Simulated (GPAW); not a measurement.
## NbRh: band structure with revPBE

Crystal: NbRh.

```
Rh Nb
1.0
     2.84200    0.00000    0.00000
     0.00000    2.84200    0.00000
     0.00000    0.00000    3.80900
Rh Nb
1 1
Direct
  0.50000 0.50000 0.50000
  0.00000 0.00000 0.00000
```

```yaml
Program: GPAW 26.7.0
Task: band structure
Functional: revPBE
Potentials_or_basis: the program's PAW data sets (release 1.2.1) made for this functional
Cutoff: 600 eV
Basis: pw
k_mesh: 9 × 9 × 7
Occupations: fermi-dirac, width 0.05 eV
Spin: no spin polarisation
Maxiter: 150
Band_path: GXMGZRAZ,XR,MA
Band_points: 80
```

* Pressure: 10.2 GPa
* Band gap along the path: none (metal or under the smearing width)

Stress tensor (GPa, compression positive):
```
 9.00  0.00  0.00
 0.00  9.00  0.00
 0.00  0.00 12.70
```

Levels at the corners of the path, in eV from the Fermi level:
```
point  band 11  band 12  band 13  band 14  band 15  band 16  band 17  band 18
    Γ    -2.24    -2.24    -0.93    -0.69     1.20     4.15     4.15     4.39
    X    -2.90    -1.80    -1.56    -1.44    -1.28     1.25     2.60     2.81
    M    -4.87     0.54     1.39     3.41     3.41     3.69     3.69     3.85
    Γ    -2.24    -2.24    -0.93    -0.69     1.20     4.15     4.15     4.39
    Z    -2.45    -1.51    -1.51    -1.45    -0.52     1.33     1.93     1.93
    R    -2.39    -2.37    -0.41     1.02     1.11     1.63     3.19     4.13
    A    -3.15    -1.88    -1.88    -1.29     0.55     2.75     6.00     8.78
    Z    -2.45    -1.51    -1.51    -1.45    -0.52     1.33     1.93     1.93
    X    -2.90    -1.80    -1.56    -1.44    -1.28     1.25     2.60     2.81
    R    -2.39    -2.37    -0.41     1.02     1.11     1.63     3.19     4.13
    M    -4.87     0.54     1.39     3.41     3.41     3.69     3.69     3.85
    A    -3.15    -1.88    -1.88    -1.29     0.55     2.75     6.00     8.78
```

It took 58 s on 1 thread of Arm Neoverse V2, with other jobs on the host, peak memory 0.27 GiB.
